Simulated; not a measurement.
In2Se3, 5 atoms in the cell. The typed cell holds 5 atoms: a = 3.975 Å, b = 3.976 Å, c = 9.864 Å, α = 89.81°, β = 89.90°, γ = 60.03°. The cell comes from a database or a generator and needn't be the stable form of this composition.

```yaml
Program: an electronic-structure code
Task: relaxation of cell and atoms
Functional: PBEsol
Dispersion: D4
Potentials_or_basis: built-in PAW
Cutoff: "420 eV (not typed: the program's choice for these potentials)"
k_mesh: 8 × 8 × 3
Occupations: fermi-dirac, width 0.05 eV
Spin: no spin polarisation
```

Potentials or basis: built-in PAW.

Command:

```sh
$ dft run input.yaml --threads 2 --pin off --max-ram 5632MiB --backend cpu --events-out ev --progress --plain --runs-dir out
```

Hardware: 2 threads of Intel(R) Xeon(R) Platinum 8259CL CPU @ 2.50GHz (Skylake/Cascade Lake), on a shared host.

Question: How long does it take, and how much memory?

Answer: Run time: 2.5 min on 2 threads of Intel(R) Xeon(R) Platinum 8259CL CPU @ 2.50GHz (Skylake/Cascade Lake), with other jobs on the host, peak memory 0.78 GiB. Counts: scf iterations 49, plane waves 2439, k points 98, bands 45, ion steps 8.
